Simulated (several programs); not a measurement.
A 12-atom cell of YVO₄ started from a crystallographic database, relaxed with r2SCAN in the unnamed code, was computed with several methods. Space group I4_1/amd (No. 141), tetragonal; conventional cell a = 7.128 Å, c = 6.284 Å, 13.31 Å³ an atom. Y is surrounded by 8 O at 2.30–2.43 Å; V is surrounded by 4 O at 1.71 Å; O is surrounded by 1 V at 1.71 Å and 2 Y at 2.30–2.43 Å. The values are computed, spin-unpolarised.

```yaml
crystal:
  lattice:
    - [-3.56425, 3.56425, 3.14207]
    - [3.56425, -3.56425, 3.14207]
    - [3.56425, 3.56425, -3.14207]
  atoms:
    - { symbol: Y, position: [0.00000, 0.00000, 0.00000] }
    - { symbol: Y, position: [0.75000, 0.25000, 0.50000] }
    - { symbol: V, position: [0.50000, 0.50000, 0.00000] }
    - { symbol: V, position: [0.25000, 0.75000, 0.50000] }
    - { symbol: O, position: [0.51041, 0.32636, 0.18404] }
    - { symbol: O, position: [0.07636, 0.39232, 0.31596] }
    - { symbol: O, position: [0.14232, 0.32636, 0.81596] }
    - { symbol: O, position: [0.07636, 0.76041, 0.68404] }
    - { symbol: O, position: [0.23959, 0.92364, 0.31596] }
    - { symbol: O, position: [0.67364, 0.48959, 0.81596] }
    - { symbol: O, position: [0.60768, 0.92364, 0.68404] }
    - { symbol: O, position: [0.67364, 0.85768, 0.18404] }
```

Gaps and times are for a single point on this cell; volume and bulk modulus come from each method's own relaxation or energy curve at fixed shape, which is too stiff where a cell has free coordinates or axes. Times are rough, from shared hosts (Arm Neoverse V1; Intel Xeon 6975P-C), and each method has its own mesh and cell size. A double dagger marks a value from a curve with shape and coordinates held. Gaps from k meshes are read at a limited set of points (mesh, symmetry points, PBE's band edges), so each method's own least gap may be somewhat smaller. Minimal bases can be far off for gaps. Times of the plane-wave ladder aren't listed, since it ran on unlike processors and cards. GLLB-SC's gap includes the derivative discontinuity. d marks a direct gap, i an indirect one (no mark: not told apart), a dash a value that wasn't computed or didn't pass its checks.

```
                              method              kind  gap (eV)  own volume (Å³/atom)  bulk modulus (GPa)  atoms computed  processor time
                              PBEsol         semilocal         –                 13.14                   –              12               –
light PBE (260 eV and a coarse mesh)  light plane-wave    3.01 d                     –                   –              12             2 s
                                 PBE         semilocal    2.97 d                 13.59                165‡              12               –
                                 LDA         semilocal    2.87 d                 12.76                   –              12               –
                              r2SCAN         semilocal    3.34 d                 13.31                181‡              12               –
                      PBE/SZV (CP2K)       small basis    2.34 d                13.79‡                172‡              12               –
                      GLLB-SC (GPAW)   model potential      4.95                     –                   –              12               –
                     PBE/DZVP (CP2K)       small basis    2.92 d                13.62‡                167‡              12               –
                             PBE+SOC         semilocal    2.97 d                     –                   –              12               –
                               HSE06            hybrid    4.49 d                     –                   –              12               –
                                PBE0            hybrid    5.26 d                     –                   –              12               –
                            DDH-PBE0            hybrid    5.13 d                     –                   –              12               –
                             r2SCAN0            hybrid    5.55 d                     –                   –              12               –
```

Q: How far from the measured values lie the methods that can be set against them?

A:
- Volume, measured 13.28 Å³ an atom: PBEsol -1.1 %, PBE +2.4 %, LDA -3.9 %, r2SCAN +0.2 %.
The calculations are for a static lattice; samples hold vibrations, temperature and, in optical gaps, excitons. A measured value is shown where most reports agree with it, and only for the quantities listed. Sources: 13.28 Å³ an atom (from the lattice constants; a; 293 K; “Phonon Dispersion Relation, High-Pressure Phase Stability and Thermal Expansion in YVO₄”; 2019; arxiv:1902.08004).

Only the rows marked +SOC include spin-orbit coupling.
